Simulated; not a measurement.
Space group Pm-3m (No. 221). a = 4.277 Å, b = 4.277 Å, c = 4.277 Å, α = 90.00°, β = 90.00°, γ = 90.00°
```csv
atom,site,symmetry,x,y,z
K,1b,m-3m,0.5000,0.5000,0.5000
Mn,1a,m-3m,0.0000,0.0000,0.0000
F,3d,4/mm.m,0.5000,0.0000,0.0000
```

Equation of state of this KMnF$_{3}$ structure (not necessarily the ground state), with shape and atoms relaxed at each volume where symmetry leaves them free. The calculation used DFT PBE+U, scalar-relativistic, plane waves, PAW.

Cutoff 420 eV; k points 6×6×6 on the computed 5-atom cell (Γ-centred); Gaussian smearing, width 0.02 eV; U_eff Mn 3.90 eV on the d shells (Löwdin-orthogonalised atomic orbitals); collinear spin.

| V (Å³/atom) | E − E(largest V) (meV/atom) | P (GPa) | gap on mesh (eV) |
| --- | --- | --- | --- |
| 13.770 | 29.26 | 10.25 | 2.52 |
| 14.239 | 4.06 | 7.01 | 2.57 |
| 14.709 | -12.30 | 4.27 | 2.62 |
| 15.178 | -21.34 | 1.97 | 2.66 |
| 15.647 | -24.24 | 0.02 | 2.70 |
| 16.117 | -21.79 | -1.63 | 2.74 |
| 16.586 | -14.93 | -3.02 | 2.78 |
| 17.212 | 0.00 | -4.56 | 2.81 |

Task: Fit a third-order Birch–Murnaghan equation to E(V).

Result: V0 = 15.65 Å³/atom, B0 = 60 GPa, B0' = 4.6.

The state reached may not be the lowest one. The cell holds one magnetic atom, so it can only be ferromagnetic; an antiferromagnetic order may lie lower.

Symmetry holds off the tilts and polar distortions that many cubic perovskites undergo.

Wall time of the runs with 5 atoms in the input, where recorded: PBE+U single point (7 runs), 12 to 15 s each; PBE+U cell relaxation, 56 s. They ran on one thread (processor not recorded). The times give a sense of scale, and aren't a controlled comparison. The program was a development build.
